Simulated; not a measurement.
AlRu: the effect of functional

AlRu:

```
Ru Al
1.0
     2.97152    0.00000    0.00000
     0.00000    2.97152    0.00000
     0.00000    0.00000    2.97152
Ru Al
1 1
Direct
  0.50000 0.50000 0.50000
  0.00000 0.00000 0.00000
```

The cell isn't the ideal one: volume scaled by 0.98.

Alike in all runs:

| Item | Value |
| --- | --- |
| Program | unnamed code |
| Task | single point |
| Potentials or basis | all-electron LAPW, scalar-relativistic |
| Cutoff | 245 eV (chosen from the basis error) |
| Basis error allowed | 0.001 eV/atom |
| k mesh | 9 × 9 × 9 |
| Occupations | fermi-dirac, width 0.05 eV |
| Spin | no spin polarisation |

```tsv
functional	pressure (GPa)
LDA	-4.1
PBEsol	1.0
r2SCAN	?
```

Problem. What does the run with functional r2SCAN give?

Solution. Pressure 2.6 GPa.

Run times: 3 timed runs behind this (inputs of 2 atoms) took 13 to 19 s of wall time each, on one thread of Intel Xeon at 2.5 GHz (Skylake/Cascade Lake). The hosts were shared, and the program was a development build.
